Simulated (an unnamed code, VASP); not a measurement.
**SiRu in VASP and in the unnamed code**

```
CELL_PARAMETERS angstrom
2.97332 0.00000 0.00000
0.00000 2.97332 0.00000
0.00000 0.00000 2.97332
ATOMIC_POSITIONS crystal
Ru 0.00000 0.00000 0.00000
Si 0.50000 0.50000 0.50000
```

Change from the starting cell: volume scaled by 1.06.

Alike in both runs: task single point; functional PBE; k mesh 9 × 9 × 9; occupations fermi-dirac, width 0.05 eV; no spin polarisation.

|  | VASP | unnamed code |
| --- | --- | --- |
| version | VASP 6.6.1 | unnamed code |
| potentials or method | VASP PAW PBE potentials, release 64 (Ru_pv, Si) | unnamed-code PAW |
| plane-wave cutoff (eV) | 520 | 420 |
| valence electrons in the cell | 18 | 20 |

|  | VASP | unnamed code | unnamed code less VASP |
| --- | --- | --- | --- |
| gap on the k mesh at the Fermi level (eV) | none | none | - |
| pressure (GPa) | -8.8 | -8.8 | +0.03 |

A gap of «none» marks a metal or a gap that the smearing closes. The two sets of potentials don't hold the same shells in valence.

Run times:

|  | VASP | unnamed code |
| --- | --- | --- |
| wall time | not given | 1.1 s |
| run on | 1 core | 1 thread |
| processor | Intel Xeon 6975P-C (Granite Rapids) | Intel Xeon at 2.3 GHz |
| launch command | `mpirun -np 1 vasp_std > vasp.out` | `dft run input.yaml --threads 1 --pin off --max-ram 3584MiB --backend cpu --events-out ev --progress --plain --runs-dir out` |

Each run was timed once on a host shared with other jobs, which can slow it. A run may also have computed things that aren't shown. The unnamed code was a development build. These times show the scale of the cost.
